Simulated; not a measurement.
**Energy ranking of Ta3Be2 structures**

The calculation used DFT PBE, scalar-relativistic, plane waves, PAW. Settings: cutoff 420 eV, Γ-centred meshes no coarser than 0.19 Å⁻¹ for metals and 0.3 Å⁻¹ for insulators (2π included), Gaussian smearing.

All energies are static (0 K, no zero-point motion). Larger cells and other orderings weren't all tried, so the list isn't exhaustive. For metals, differences of a few meV/atom aren't resolved. Spin–orbit coupling is left out. No run is spin-polarised.

| # | started from | space group | atoms | V (Å³/atom) | ΔE (meV/atom) | gap on mesh (eV) |
| --- | --- | --- | --- | --- | --- | --- |
| 1 | database cell | P4/mbm (No. 127) | 10 | 14.2 | 0 | 0.00 |
| 2 | A-type sesquioxide type | P-3m1 (No. 164) | 5 | 15.1 | 455 | 0.00 |
| 3 | sites of a reported Mg3P2 cell | Pn-3m (No. 224) | 10 | 18.1 | 1072 | 0.00 |

The lowest structure: Space group P4/mbm (No. 127), tetragonal, a = 6.504 Å, c = 3.358 Å. Ta on Wyckoff site a (2 atoms of the primitive cell) is coordinated by 4 Be at 2.62 Å, 8 Ta at 2.92 Å and 2 Ta at 3.36 Å; Ta on Wyckoff site h (4 atoms of the primitive cell) has 6 Be at 2.54–2.57 Å; Be has 1 Be at 2.10 Å and 8 Ta at 2.54–2.62 Å. Its energy against the elements is -0.18 eV/atom. Formation energies are uncorrected and refer to the lowest elemental structures computed at the same level.

```cif
data_structure
_symmetry_space_group_name_H-M 'P4/mbm'
_symmetry_Int_Tables_number 127
_cell_length_a 6.5039
_cell_length_b 6.5039
_cell_length_c 3.3576
_cell_angle_alpha 90.000
_cell_angle_beta 90.000
_cell_angle_gamma 90.000
_cell_volume 142.03
loop_
_atom_site_label
_atom_site_type_symbol
_atom_site_symmetry_multiplicity
_atom_site_Wyckoff_symbol
_atom_site_fract_x
_atom_site_fract_y
_atom_site_fract_z
_atom_site_occupancy
Ta1 Ta 2 a 0.50000 0.50000 0.00000 1
Ta2 Ta 4 h 0.17892 0.67892 0.50000 1
Be1 Be 4 g 0.61392 0.11392 0.00000 1
```

The second: Space group P-3m1 (No. 164), trigonal, a = 4.126 Å, c = 5.136 Å. Around Ta on Wyckoff site a (1 atom of the primitive cell) lie 6 Be at 2.53 Å and 6 Ta at 2.97 Å; Ta on Wyckoff site d (2 atoms of the primitive cell) has 5 Be at 2.51–2.63 Å and 6 Ta at 2.86–2.97 Å; Be is coordinated by 8 Ta at 2.51–2.63 Å and 3 Be at 2.93 Å.

Timing: 7 of the runs behind this took 4 s to 6.6 min of wall time each (median 94 s), on 1 to 4 threads of Arm Neoverse V1 or Arm Neoverse V2 (where recorded). Some hosts were shared, and the program was a development build.
